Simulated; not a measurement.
## ZrBr under strains and displacements

The calculation used DFT PBE, scalar-relativistic, plane waves, PAW.

Settings: cutoff 420 eV, Γ-centred mesh 15×15×4 on the computed 4-atom cell, Gaussian smearing of 0.10 eV; no spin polarisation.

Reference cell:

```xyz
4
Lattice="3.4544 0.0000 0.0000 -1.7272 2.9916 0.0000 0.0000 0.0000 9.9889" Properties=species:S:1:pos:R:3 pbc="T T T"
Zr    1.7272    0.9972    6.2279
Zr    0.0000    1.9944    3.7610
Br    1.7272    0.9972    1.8238
Br    0.0000    1.9944    8.1651
```

Each variant moves atoms of this cell by the vectors given, if any (Å), and then applies a symmetric strain (tensor components, Cartesian axes). The reference cell isn't relaxed at this level. Energies are per atom at zero smearing, counted from the lowest variant. Pressure is positive in compression.

1. strain (xx yy zz yz xz xy, %) -1.65 -1.65 -7.65 0.00 0.00 0.00; moves: Zr1 (0.000, 0.000, -0.020); Zr2 (0.000, 0.000, 0.020); Br3 (0.000, 0.000, -0.140); Br4 (0.000, 0.000, 0.140)
2. strain (xx yy zz yz xz xy, %) 6.46 6.46 -2.54 0.00 0.00 0.00; moves: Zr1 (0.000, 0.000, -0.076); Zr2 (0.000, 0.000, 0.076); Br3 (0.000, 0.000, -0.037); Br4 (0.000, 0.000, 0.037)
3. strain (xx yy zz yz xz xy, %) 4.92 4.92 1.92 0.00 0.00 0.00; moves: Zr1 (0.000, 0.000, 0.080); Zr2 (0.000, 0.000, -0.080); Br3 (0.000, 0.000, -0.030); Br4 (0.000, 0.000, 0.030)
4. strain (xx yy zz yz xz xy, %) 5.52 5.52 2.52 0.00 0.00 0.00; moves: Zr1 (0.000, 0.000, -0.054); Zr2 (0.000, 0.000, 0.054); Br3 (0.000, 0.000, 0.349); Br4 (0.000, 0.000, -0.349)

(1) Order the variants by energy, lowest first.

(2) Order them by pressure, highest first.

Each cell of ZrBr holds layers, and where no dispersion correction was added their binding is poorly described.

## Answers

(1) 1 (0.0 meV/atom), 3 (8.6 meV/atom), 2 (41.2 meV/atom), 4 (52.1 meV/atom).

(2) 1 (7.38 GPa), 4 (0.90 GPa), 2 (-4.68 GPa), 3 (-6.45 GPa).

Cost: 4 timed runs behind this (PBE single point; inputs of 4 atoms) took 18 to 31 s of wall time each, on one thread (processor not recorded). Launch command: `dft run input.yaml --threads 1 --pin off --max-ram 1331MiB --backend cpu --events-out ev --progress --plain --runs-dir out`. The program was a development build.
